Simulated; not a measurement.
Cell and atoms are relaxed with the symmetry kept. Start:

Space group P4/mmm (No. 123). a = 4.181 Å, b = 4.181 Å, c = 5.715 Å, α = 90.00°, β = 90.00°, γ = 90.00°
```tsv
atom	site	symmetry	x	y	z
Na	1a	4/mmm	0.0000	0.0000	0.0000
Sb	1d	4/mmm	0.5000	0.5000	0.5000
Se	1b	4/mmm	0.0000	0.0000	0.5000
Se	1c	4/mmm	0.5000	0.5000	0.0000
```

These are results of an electronic-structure code, DFT PBE, scalar-relativistic, plane waves, PAW, not measurements.

Settings: cutoff 420 eV, Γ-centred mesh 10×10×8 on the computed 4-atom cell, Gaussian smearing of 0.10 eV; no spin polarisation.

Q: What does it relax to?

A: The volume goes up by 0.02 Å³/atom to 25.00 Å³/atom, and the energy falls by 0.2 meV/atom. Final structure:
```xyz
4
Lattice="4.1897 0.0000 0.0000 0.0000 4.1897 0.0000 0.0000 0.0000 5.6962" Properties=species:S:1:pos:R:3 pbc="T T T"
Na    0.0000    0.0000    0.0000
Sb    2.0948    2.0948    2.8481
Se    0.0000    0.0000    2.8481
Se    2.0948    2.0948    0.0000
```

Course of the relaxation (steps run on the plane waves of an earlier cell, and the basis is chosen afresh near the end, so energy and pressure can step there; trial steps that raised the energy were taken back; energies are free energies):

| step | E − E_final (meV/atom) | V (Å³/atom) |
| --- | --- | --- |
| 1 | 0.2 | 24.98 |
| 2 | 0.0 | 25.00 |
| 3 | 0.0 | 25.00 |

Cost: 1 run of about 0.47 core-minutes, on Intel Xeon 6975P-C (Granite Rapids) (shared hosts).